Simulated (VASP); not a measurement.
BeTe: single point with PBEsol

BeTe:

```
Be Te
1.0
     3.99664    0.00000    0.00000
    -1.99832    3.46119    0.00000
     0.00000    0.00000    6.58677
Be Te
2 2
Direct
  0.66667 0.33333 0.50043
  0.33333 0.66667 0.00043
  0.66667 0.33333 0.87457
  0.33333 0.66667 0.37457
```

The cell comes from a database or a generator and needn't be the stable form of this composition.

```json
{"Program": "VASP 6.6.1", "Task": "single point", "Functional": "PBEsol", "Potentials or basis": "VASP PAW PBE potentials, release 64 (Be, Te)", "Cutoff": "520 eV", "k mesh": "6 × 6 × 4", "Occupations": "gaussian, width 0.1 eV", "Spin": "no spin polarisation"}
```

```json
{"Pressure": "-1.7 GPa", "Largest force": "0.009 eV/Å", "Band gap on the k mesh": "2.15 eV, indirect (least direct gap 2.66 eV)"}
```

Forces on the atoms (eV/Å):
```
Be   0.000  0.000  0.009
Be   0.000  0.000  0.009
Te   0.000  0.000 -0.009
Te   0.000  0.000 -0.009
```

Levels at points of the mesh, in eV from the valence-band top:
| k point | band 6 | band 7 | band 8 | band 9 | band 10 | band 11 |
| --- | --- | --- | --- | --- | --- | --- |
| (0.00, 0.00, 0.00) | -0.16 | 0.00 | 0.00 | 2.66 | 3.38 | 3.38 |
| (0.50, 0.00, 0.00) | -2.65 | -2.33 | -1.19 | 2.15 | 3.68 | 4.22 |
| (0.00, 0.00, 0.50) | -0.69 | -0.69 | -0.69 | 3.14 | 3.14 | 4.20 |
| (0.50, 0.00, 0.50) | -2.04 | -2.04 | -2.04 | 2.42 | 2.42 | 3.39 |

Wall time 24 s on 1 thread of Intel(R) Xeon(R) Platinum 8488C (Sapphire Rapids), on a shared host, peak memory 0.2 GiB.

Caveat: the PAW data sets were made with another functional, which shifts forces and pressure a little; spin-orbit coupling is left out, which moves the levels of the heavy elements. PBEsol gaps usually lie below the measured ones, often by a third to a half.
